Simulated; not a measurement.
**K₂CO₃: field gradients at two levels of theory**

Cell: a computed structure from the Materials Project (it need not be an observed phase), its atoms then relaxed with PBE in this cell.

Space group C2/c (No. 15); a = 5.5959, b = 10.0292, c = 6.7060 Å, β = 101.02°.

| site | Wyckoff | site symmetry | x | y | z |
| --- | --- | --- | --- | --- | --- |
| K1 | 4e | 2 | 0.5000 | 0.1659 | 0.7500 |
| K3 | 4a | -1 | 0.0000 | 0.0000 | 0.5000 |
| C | 4e | 2 | 0.5000 | 0.1683 | 0.2500 |
| O7 | 8f | 1 | 0.6724 | 0.8961 | 0.6864 |
| O8 | 4e | 2 | 0.5000 | 0.7022 | 0.7500 |

One atom of each set is listed; the run and its k-mesh use a cell of 12 atoms with edges of 5.74, 5.74, 6.71 Å.

First run. The numbers come from a DFT calculation (PBE, plane waves and PAW, scalar-relativistic, 420 eV cutoff, Γ-centred 5×5×4 k-points, Fermi–Dirac smearing 0.02 eV).

```tsv
site	V_zz (10²¹ V/m²)	η
K1	1.97	0.39
K3	0.81	0.60
C	2.59	0.01
O7	-11.81	0.99
O8	-11.93	0.96
```

Second run. The same atoms and settings, except that the functional is r2SCAN and the cutoff is 500 eV.

Question: Given the first result, estimate the second.

Answer: 

```tsv
site	V_zz	η	change of V_zz
K1	2.03	0.40	+0.06
K3	0.85	0.61	+0.04
C	3.07	0.01	+0.48
O7	-12.20	1.00	-0.39
O8	-12.42	0.95	-0.49
```

The largest change of V_zz is on O8, from -11.93 to -12.42. In per cent, |V_zz| changes by +3 to +5 on K, +19 on C, +3 to +4 on O (all sites that start above 0.5).

For the second run: The largest force is 0.5 eV/Å, so the atoms aren't at the calculated equilibrium and relaxing them would move these values.

Of two timed runs behind this (inputs of 12 atoms), the shorter took 80 s of wall time and the longer 1.7 min, on one thread of Arm Neoverse N1. Launch command: `dft run input.yaml --threads 1 --pin off --max-ram 3072MiB --backend cpu --events-out ev --progress --plain --runs-dir out`. The hosts were shared, and the program was a development build.
